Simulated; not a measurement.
# NbPd2 (Immm): reference runs

How does NbPd2 come out in PBE? The cell is run as given and disturbed.

Everything below comes from runs of the program. Logs are shortened: lines on timing, memory, paths and dates and some standing lists are left out, and cuts for length are marked.

### 1 The structure

Symmetry: Immm, No. 71, orthorhombic system. The conventional cell has a = 2.835 Å, b = 3.945 Å, c = 8.441 Å, α = 90.00°, β = 90.00°, γ = 90.00°. Pd (site symmetry mm2) is surrounded by 5 Nb at 2.81 Å and 7 Pd at 2.81 to 2.84 Å. Around Nb (site symmetry mmm) lie 10 Pd at 2.81 Å and 2 Nb at 2.84 Å.

The cell comes from a database or a generator and needn't be the stable form of this composition.

### 2 Single point, PBE

The input, input.yaml:

```yaml
crystal:
  lattice:
    - [-1.417614195, 1.972290155, 4.22046575]
    - [1.417614195, -1.972290155, 4.22046575]
    - [1.417614195, 1.972290155, -4.22046575]
  atoms:
    - { symbol: Pd, position: [0.33342373, 0.33342373, 0.0] }
    - { symbol: Pd, position: [0.66657627, 0.66657627, 0.0] }
    - { symbol: Nb, position: [0.0, 0.0, 0.0] }
hamiltonian:
  xc: pbe
  pseudopotentials: { kind: paw }
kpoints:
  mp_grid: { grid: [11, 11, 11] }
scf:
  occupations: { method: fermi_dirac, width: 0.05 }
output:
  forces: true
  stress: true
  eigenvalues: true
  write_density: true
  write_potential: true
  elf: true
  volumetric_format: npy
```

Potentials or basis: built-in PAW.

The run is started by

```
$ dft run input.yaml --threads 2 --pin off --max-ram 5120MiB --backend cpu --events-out ev --progress --plain --runs-dir out
```

Log:

```text
Warning: RAYON_NUM_THREADS=2 ignored (pool sized by the plan → 2); use --threads N
Engine: dft, aarch64-unknown-linux-gnu
Pseudopotentials: kind: paw
Pseudopotential: Pd, paw, valence charge 18, recommended cutoff 420 eV (normal), Pd.paw
Pseudopotential: Nb, paw, valence charge 13, recommended cutoff 420 eV (normal), Nb.paw
Functional definition: PBE
  parameter kappa = 0.804
  parameter beta = 0.06672455060314922
  exchange = pbe_x(kappa = kappa, mu = beta*pi^2/3)
  correlation = pbe_c(beta = beta)
Crystal: 3 atoms, lattice volume = 47.201 Å³
Basis set: ecut = 420 eV, 941 PW (Γ), exchange–correlation on 72×72×72 points (8 copies of the dense FFT grid, shifted against one another)
Bands: 30, of which v1, the nominal top of the filled ones, is band 25 counted from 1 (24 counted from 0)
Symmetry: 8 space group operations
Space group: Immm (ITA 71), of the structure as read, at distance tolerance 3.6e-5 Å
k-points: 216 of 1331
Non-local potential: Pd, projectors of the file, l = 0: 2, l = 1: 2, l = 2: 2, l = 3: 1
Non-local potential: Nb, projectors of the file, l = 0: 3, l = 1: 2, l = 2: 2, l = 3: 1
PAW form: soft (Blöchl's): semilocal exchange-correlation on the pseudo side does not see the compensation charge
PAW one-centre angular grid: Pd, 590 points (default); XC on 64 Gauss nodes
PAW one-centre angular grid: Nb, 590 points (default); XC on 64 Gauss nodes
Initial density: superposition of atomic densities (neutral atoms: chi_scale 0, normalization atom), corrected by the library's trained network
Initial wavefunctions: pseudopotential atomic-orbital guess
Functional: x = pbe(κ = 0.804, μ = 0.2195149727645171), c = pbe(β = 0.06672455060314922)
SCF iter   1: F=—  HF=-18499.287931 eV  |F-HF|=—  |Δ(HF+E_count)|=         —  Δρ=3.82e-3  dr2=8.93e-3  ethr=1.77e-3  ⟨swp⟩=5.8  Hψ=26093  notcnv=0
preconditioner: auto → Kerker (q_TF=auto, 2.745 Å⁻¹)  [metal: Δε(μ)=0.002 eV  Ē_g=5.936 eV  σ=0.050 eV  W_gap=0.01  n_scr=18 (ndim 8)  ℏωp=27.0 eV  f_vac=0.000  D(μ)=2.10/eV (n_scr^D=18)]
SCF iter   2: F=—  HF=-18499.287901 eV  |F-HF|=—  |Δ(HF+E_count)|=   3.00e-5  Δρ=2.18e-3  dr2=3.33e-3  ethr=1.82e-5  ⟨swp⟩=1.4  Hψ=8599  notcnv=0
SCF iter   3: F=—  HF=-18499.287578 eV  |F-HF|=—  |Δ(HF+E_count)|=   3.23e-4  Δρ=3.12e-4  dr2=7.51e-5  ethr=6.80e-6  ⟨swp⟩=2.4  Hψ=9425  notcnv=0
SCF iter   4: F=—  HF=-18499.287565 eV  |F-HF|=—  |Δ(HF+E_count)|=   1.35e-5  Δρ=9.43e-5  dr2=3.90e-6  ethr=1.53e-7  ⟨swp⟩=2.3  Hψ=9114  notcnv=0
SCF iter   5: F=—  HF=-18499.287565 eV  |F-HF|=—  |Δ(HF+E_count)|=   2.37e-7  Δρ=3.02e-5  dr2=4.61e-7  ethr=7.96e-9  ⟨swp⟩=2.3  Hψ=10214  notcnv=0
SCF iter   6: F=-18499.287565 eV  HF=-18499.287565 eV  |F-HF|=1.22e-8  |Δ(HF+E_count)|=   5.81e-8  Δρ=6.67e-6  dr2=2.59e-8  ethr=2.04e-10  ⟨swp⟩=8.4  Hψ=38375  notcnv=0
SCF 1 converged in 6 iterations: F = -18499.287565 eV  dr2 = 2.59e-8
SCF converged after 6 iterations
Free energy (F): -18499.287565 eV
Harris-Foulkes:  -18499.287565 eV  (|F-HF|=1.22e-8)
Internal energy: -18499.270705 eV  (E = F + TS)
E sigma→0 (E₀):  -18499.279135 eV
Entropy (-TS):   -0.016860 eV (-5.620 meV/atom)
Fermi energy:    19.744280 eV
--- Per-component energies (eV) ---
  E_band       = -351.286915
  E_kinetic    = 1422.181013
  E_local      = -4432.792830  (includes V_loc(G=0)·N_el)
  E_nonlocal   = 550.059791
  E_hartree    = 1756.285250
  E_xc         = -514.500053
  E_vxc        = -638.368286  (∫ρ·V_xc dr)
  E_paw        = -10572.449690  (= ΣΔE_a)
  E_vpaw       = -764.932427  (= ΣTr[D̂ρ^β])
  E_aug_tail   = 0.000436  (compensation charges beyond the density's cutoff)
  E_ewald      = -6708.054620
  E_smearing   = -0.016860  (= −TS)
  E_closure    = 0.000000  (closes the sum)
  Σ components = -18499.287565   (vs F -18499.287565, Δ=0.00e0)
--- Forces (eV/Å), atoms counted from 1 ---
  atom   1  Pd     0.00000000     0.00000000     0.06502025
  atom   2  Pd     0.00000000     0.00000000    -0.06502025
  atom   3  Nb     0.00000000     0.00000000     0.00000000
  max |Σ_I F_I| component: 0.00e0 eV/Å
--- Stress (GPa, compression-positive) ---
        2.107995       0.000000       0.000000
        0.000000       2.099286       0.000000
        0.000000       0.000000       1.657723
  P = ⅓ Tr σ = 1.9550 GPa (19.550 kbar)
--- Band table (eV; the first three rows and the last of 216) ---
  k-point 0: bands = ["-64.9562", "-64.9216", "-35.4711", "-30.7757", "-30.7578", "-30.6305", "-30.6104", "-30.5444", "-30.4870", "-11.5800", "-11.5151", "-10.9571", "12.4512", "14.9938", "15.5694", "15.8036", "16.0199", "16.3725", "16.6419", "16.6552", "17.6530", "17.7366", "17.8578", "18.4397", "18.9203", "19.5299", "22.0030", "22.8225", "24.8558", "27.5539"]
  k-point 1: bands = ["-64.9541", "-64.9218", "-35.4624", "-30.7708", "-30.7580", "-30.6322", "-30.6128", "-30.5509", "-30.5012", "-11.5704", "-11.5098", "-11.0382", "12.7537", "15.1273", "15.6901", "15.7822", "15.8718", "16.3782", "16.4654", "16.7054", "17.5476", "17.5673", "17.9632", "18.1822", "19.5867", "19.6246", "21.6797", "22.6341", "25.4021", "27.5506"]
  k-point 2: bands = ["-64.9486", "-64.9221", "-35.4387", "-30.7576", "-30.7573", "-30.6400", "-30.6235", "-30.5642", "-30.5379", "-11.5455", "-11.4944", "-11.2511", "13.5366", "15.4256", "15.4900", "15.6548", "15.8774", "16.3904", "16.4616", "16.6531", "17.1517", "17.5688", "17.9784", "18.7888", "19.9619", "20.0043", "21.1363", "22.0685", "26.3770", "27.3924"]
  k-point 215: bands = ["-64.9478", "-64.9281", "-35.4659", "-30.7811", "-30.6922", "-30.6700", "-30.6226", "-30.5617", "-30.4923", "-11.5828", "-11.5036", "-11.0370", "14.2051", "14.6072", "14.6247", "14.9939", "15.6408", "16.1928", "16.6961", "17.2061", "17.3844", "17.9562", "18.0968", "18.7501", "19.0577", "21.6249", "21.7479", "22.1005", "22.3802", "24.5040"]
```

Wall time 10 s (2 threads of Arm Neoverse V1, shared host); peak memory 0.51 GiB.

What came out:

```yaml
Free_energy: -18499.2876 eV
Pressure: 2.0 GPa
Largest_force: 0.065 eV/Å
Band_gap_on_the_k_mesh: none (metal or under the smearing width)
```

Forces in eV/Å, atoms in the order of the input:
```
Pd   0.000  0.000  0.065
Pd   0.000  0.000 -0.065
Nb   0.000  0.000  0.000
```

### 3 Single point, PBE (atoms moved at random, drawn with an rms of 0.05 Å)

The input, input.yaml:

```yaml
crystal:
  lattice:
    - [-1.417614195, 1.972290155, 4.22046575]
    - [1.417614195, -1.972290155, 4.22046575]
    - [1.417614195, 1.972290155, -4.22046575]
  atoms:
    - { symbol: Pd, position: [0.333252, 0.321325, -0.014256] }
    - { symbol: Pd, position: [0.673353, 0.659127, 0.005208] }
    - { symbol: Nb, position: [-0.001562, -0.00699, -0.009488] }
hamiltonian:
  xc: pbe
  pseudopotentials: { kind: paw }
kpoints:
  mp_grid: { grid: [11, 11, 11] }
scf:
  occupations: { method: fermi_dirac, width: 0.05 }
output:
  forces: true
  stress: true
  eigenvalues: true
```

Potentials or basis: built-in PAW.

The run is started by

```
$ dft run input.yaml --threads 2 --pin off --max-ram 5120MiB --backend cpu --events-out ev --progress --plain --runs-dir out
```

Log:

```text
Warning: RAYON_NUM_THREADS=2 ignored (pool sized by the plan → 2); use --threads N
basis.fft_grid_basis auto: the FFT boxes are laid along the combinations [[1, 0, 1], [0, 1, 1], [0, 0, 1]] of the cell's own vectors, 3.945, 2.835 and 4.869 Å long. The dense box has 27×20×36 points. Along the cell's own vectors, as sized, it would have 36×36×36, 2.40 times as many. basis.fft_grid_basis: typed keeps the cell's own vectors: state it where this run's energies or levels are differenced outside the engine with another run's, or held beside a run that keeps those vectors.
[... 9 set-up lines as earlier in the session ...]
Crystal: 3 atoms, lattice volume = 47.201 Å³
Basis set: ecut = 420 eV, 941 PW (Γ), FFT grids on a1+a3, a2+a3, a3, exchange–correlation on 54×40×72 points (8 copies of the dense FFT grid, shifted against one another)
Bands: 30, of which v1, the nominal top of the filled ones, is band 25 counted from 1 (24 counted from 0)
Symmetry: 1 space group operations
Space group: P1 (ITA 1), of the structure as read, at distance tolerance 3.6e-5 Å
k-points: 666 of 1331 (time reversal used)
[... 8 set-up lines as earlier in the session ...]
SCF iter   1: F=—  HF=-18499.275524 eV  |F-HF|=—  |Δ(HF+E_count)|=         —  Δρ=3.77e-3  dr2=7.78e-3  ethr=1.77e-3  ⟨swp⟩=5.8  Hψ=79709  notcnv=0
preconditioner: auto → Kerker (q_TF=auto, 2.745 Å⁻¹)  [metal: Δε(μ)=0.003 eV  Ē_g=5.944 eV  σ=0.050 eV  W_gap=0.02  n_scr=18 (ndim 8)  ℏωp=27.0 eV  f_vac=0.000  D(μ)=2.07/eV (n_scr^D=18)]
SCF iter   2: F=—  HF=-18499.275680 eV  |F-HF|=—  |Δ(HF+E_count)|=   1.56e-4  Δρ=2.13e-3  dr2=2.91e-3  ethr=1.59e-5  ⟨swp⟩=1.4  Hψ=26426  notcnv=0
SCF iter   3: F=—  HF=-18499.275427 eV  |F-HF|=—  |Δ(HF+E_count)|=   2.53e-4  Δρ=3.07e-4  dr2=7.10e-5  ethr=5.94e-6  ⟨swp⟩=2.5  Hψ=29309  notcnv=0
SCF iter   4: F=—  HF=-18499.275413 eV  |F-HF|=—  |Δ(HF+E_count)|=   1.34e-5  Δρ=9.27e-5  dr2=3.71e-6  ethr=1.45e-7  ⟨swp⟩=2.4  Hψ=28150  notcnv=0
SCF iter   5: F=—  HF=-18499.275413 eV  |F-HF|=—  |Δ(HF+E_count)|=   2.44e-7  Δρ=2.99e-5  dr2=4.51e-7  ethr=7.57e-9  ⟨swp⟩=2.2  Hψ=30955  notcnv=0
SCF iter   6: F=-18499.275413 eV  HF=-18499.275413 eV  |F-HF|=1.17e-8  |Δ(HF+E_count)|=   5.17e-8  Δρ=6.64e-6  dr2=2.52e-8  ethr=2.04e-10  ⟨swp⟩=5.3  Hψ=69811  notcnv=0
SCF 1 converged in 6 iterations: F = -18499.275413 eV  dr2 = 2.52e-8
SCF converged after 6 iterations
Free energy (F): -18499.275413 eV
Harris-Foulkes:  -18499.275413 eV  (|F-HF|=1.17e-8)
Internal energy: -18499.258680 eV  (E = F + TS)
E sigma→0 (E₀):  -18499.267046 eV
Entropy (-TS):   -0.016733 eV (-5.578 meV/atom)
Fermi energy:    19.742127 eV
--- Per-component energies (eV) ---
  E_band       = -351.466615
  E_kinetic    = 1422.341129
  E_local      = -4431.053591  (includes V_loc(G=0)·N_el)
  E_nonlocal   = 550.054444
  E_hartree    = 1755.293590
  E_xc         = -514.544786
  E_vxc        = -638.427201  (∫ρ·V_xc dr)
  E_paw        = -10572.464320  (= ΣΔE_a)
  E_vpaw       = -764.964028  (= ΣTr[D̂ρ^β])
  E_aug_tail   = 0.000432  (compensation charges beyond the density's cutoff)
  E_ewald      = -6708.885578
  E_smearing   = -0.016733  (= −TS)
  E_closure    = -0.000000  (closes the sum)
  Σ components = -18499.275413   (vs F -18499.275413, Δ=0.00e0)
--- Forces (eV/Å), atoms counted from 1 ---
  atom   1  Pd     0.08730170     0.16469840    -0.11816216
  atom   2  Pd    -0.07109200    -0.38627502     0.22618946
  atom   3  Nb    -0.01620962     0.22157217    -0.10802060
  max |Σ_I F_I| component: 6.71e-6 eV/Å
--- Stress (GPa, compression-positive) ---
        2.398924       0.063349      -0.006713
        0.063349       2.000101       0.153149
       -0.006713       0.153149       2.333286
  P = ⅓ Tr σ = 2.2441 GPa (22.441 kbar)
--- Band table (eV; the first three rows and the last of 666) ---
  k-point 0: bands = ["-64.9615", "-64.9253", "-35.4690", "-30.7807", "-30.7644", "-30.6453", "-30.6044", "-30.5463", "-30.4922", "-11.5768", "-11.5162", "-10.9569", "12.4548", "15.0239", "15.4987", "15.8078", "15.9963", "16.3831", "16.6496", "16.6554", "17.6304", "17.7522", "17.8545", "18.3921", "18.9219", "19.5498", "22.0054", "22.8423", "24.9597", "27.4750"]
  k-point 1: bands = ["-64.9596", "-64.9253", "-35.4602", "-30.7767", "-30.7638", "-30.6462", "-30.6076", "-30.5531", "-30.5061", "-11.5671", "-11.5109", "-11.0381", "12.7574", "15.1563", "15.6245", "15.7918", "15.8619", "16.3785", "16.4738", "16.6892", "17.5158", "17.5653", "17.9373", "18.1958", "19.5616", "19.6630", "21.6940", "22.6527", "25.4929", "27.4805"]
  k-point 2: bands = ["-64.9545", "-64.9252", "-35.4365", "-30.7688", "-30.7579", "-30.6518", "-30.6204", "-30.5671", "-30.5420", "-11.5421", "-11.4956", "-11.2513", "13.5396", "15.4401", "15.4867", "15.6742", "15.8503", "16.3853", "16.4346", "16.6446", "17.1460", "17.5262", "17.9576", "18.7998", "19.9529", "20.0253", "21.1698", "22.0831", "26.4256", "27.3861"]
  k-point 665: bands = ["-64.9491", "-64.9305", "-35.4372", "-30.7726", "-30.7488", "-30.6596", "-30.6166", "-30.5659", "-30.5448", "-11.5418", "-11.5142", "-11.2499", "14.6342", "14.9263", "15.5957", "15.8332", "16.1077", "16.1469", "16.4128", "16.8813", "17.1935", "17.4469", "18.3594", "18.5418", "19.4331", "19.8841", "21.4639", "21.8472", "23.8720", "24.7621"]
```

Wall time 33 s (2 threads of Arm Neoverse V1, shared host); peak memory 0.97 GiB.

What came out:

```yaml
Free_energy: -18499.2754 eV
Pressure: 2.2 GPa
Largest_force: 0.453 eV/Å
Band_gap_on_the_k_mesh: none (metal or under the smearing width)
```

Forces in eV/Å, atoms in the order of the input:
```
Pd   0.087  0.165 -0.118
Pd  -0.071 -0.386  0.226
Nb  -0.016  0.222 -0.108
```

Levels at points of the mesh, in eV from the Fermi level:
| k point | band 20 | band 21 | band 22 | band 23 | band 24 | band 25 | band 26 | band 27 | band 28 | band 29 |
| --- | --- | --- | --- | --- | --- | --- | --- | --- | --- | --- |
| (0.00, 0.00, 0.00) | -3.09 | -2.11 | -1.99 | -1.89 | -1.35 | -0.82 | -0.19 | 2.26 | 3.10 | 5.22 |
